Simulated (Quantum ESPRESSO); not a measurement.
MnRh under changes of volume

One of the cells (14.103 Å³/atom); the others are scaled copies at fixed shape and fractional positions:

```xyz
2
Lattice="3.0440 0.0000 0.0000 0.0000 3.0440 0.0000 0.0000 0.0000 3.0440" Properties=species:S:1:pos:R:3 pbc="T T T"
Rh    1.5220    1.5220    1.5220
Mn    0.0000    0.0000    0.0000
```

- Program: Quantum ESPRESSO 7.5
- Functional: PBEsol
- Potentials or basis: GBRV 1.5 PBEsol
- Cutoff: 612 eV
- Density cutoff: 4898 eV
- k mesh: 9 × 9 × 9
- Occupations: fermi-dirac, width 0.05 eV
- Spin: collinear spin, ferromagnetic start
- Starting moments: [0.6, 4.0] μB

```tsv
volume (Å³/atom)	energy over the lowest point (meV/atom)	pressure (GPa)	moment (μB per cell)
13.257	0.00	1.5	4.03
13.539	1.11	-2.9	4.05
13.821	9.40	-6.7	4.07
14.103	23.88	-10.0	4.08
14.385	43.98	-13.0	4.09
14.667	69.11	-15.7	4.10
14.949	?	?	?
```

Question: What does the run at 14.949 Å³/atom give?

Answer: Energy over the lowest point 98.64 meV/atom; pressure -18.0 GPa; moment 4.10 μB per cell.

Worked out: A Birch-Murnaghan fit of order 3 (a polynomial in V^(-2/3)) to the other rows has its minimum at 13.35 Å³/atom with B0 = V·E''(V) = 205 GPa and B' = 4.5. It gives 98.64 meV/atom at 14.949 Å³/atom, against the run's 98.64, and -dE/dV = -17.9 GPa, against -18.0. A straight line through the other rows of the moment, of slope 0.0486 μB per Å³/atom, extrapolates to 4.12 μB, against the run's 4.10.

Energies are extrapolated to zero smearing.

Cost: 7 timed runs behind this (PBEsol single point; inputs of 2 atoms) needed 32 to 39 s of wall time each (median 36 s), on 2 MPI ranks of Intel Xeon at 2.5 GHz (Skylake/Cascade Lake). Launch command: `OMP_NUM_THREADS=1 mpirun -n 2 pw.x -nk 2 -in pw.in > pw.out`. The hosts were shared with other jobs, which can slow a run.
